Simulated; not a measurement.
AlIr: the effect of functional

AlIr:

```
CELL_PARAMETERS angstrom
2.99455 0.00000 0.00000
0.00000 2.99455 0.00000
0.00000 0.00000 2.99455
ATOMIC_POSITIONS crystal
Ir 0.50000 0.50000 0.50000
Al 0.00000 0.00000 0.00000
```

The cell comes from a database or a generator and needn't be the stable form of this composition.

Alike in all runs:

| Item | Value |
| --- | --- |
| Program | unnamed code |
| Task | projected density of states |
| Potentials or basis | built-in PAW |
| k mesh | 5 × 5 × 5 |
| Occupations | fermi-dirac, width 0.05 eV |
| Spin | no spin polarisation |

**Question.** One run gave: gap on the mesh 1.24 eV; pressure -1.3 GPa. Which functional did it use?
A. r2SCAN0
B. PBEsol
C. HSE06
D. PBE0
E. r2SCAN

**Answer.** E.

| functional | cutoff | gap on the mesh (eV) | pressure (GPa) |
| --- | --- | --- | --- |
| LDA | 420 eV (not typed: the program's choice for these potentials) | 1.09 | -7.1 |
| PBEsol | 420 eV (not typed: the program's choice for these potentials) | 1.12 | -2.1 |
| r2SCAN | 500 eV (not typed: the program's choice for these potentials) | 1.24 | -1.3 |
| HSE06 | 420 eV (not typed: the program's choice for these potentials) | 1.54 | -3.5 |
| PBE0 | 420 eV (not typed: the program's choice for these potentials) | 2.18 | -3.4 |
| r2SCAN0 | 500 eV (not typed: the program's choice for these potentials) | 2.29 | -6.9 |

Caveats: odd divisions of the mesh miss points on the zone boundary, where band edges often lie, so the gap on the mesh can be too wide; spin-orbit coupling is left out, which moves the levels of the heavy elements; the PAW data sets come from PBE, with cores solved anew for the run's functional, which leaves a small shift of forces and pressure; the density of states is complete only up to the lowest level of the last band computed; the thresholds are loose for stress (some runs).

A k mesh can miss the band edges.

Cost: 6 timed runs behind this (inputs of 2 atoms) took 0.31 to 4.8 s of wall time each (median 2.1 s), on 2 threads of AMD EPYC 9R45 (Zen 5). Launch command: `dft run input.yaml --threads 2 --pin off --max-ram 5632MiB --backend cpu --events-out ev --progress --plain --runs-dir out`. The hosts were shared, so the times are rough. The program was a development build.
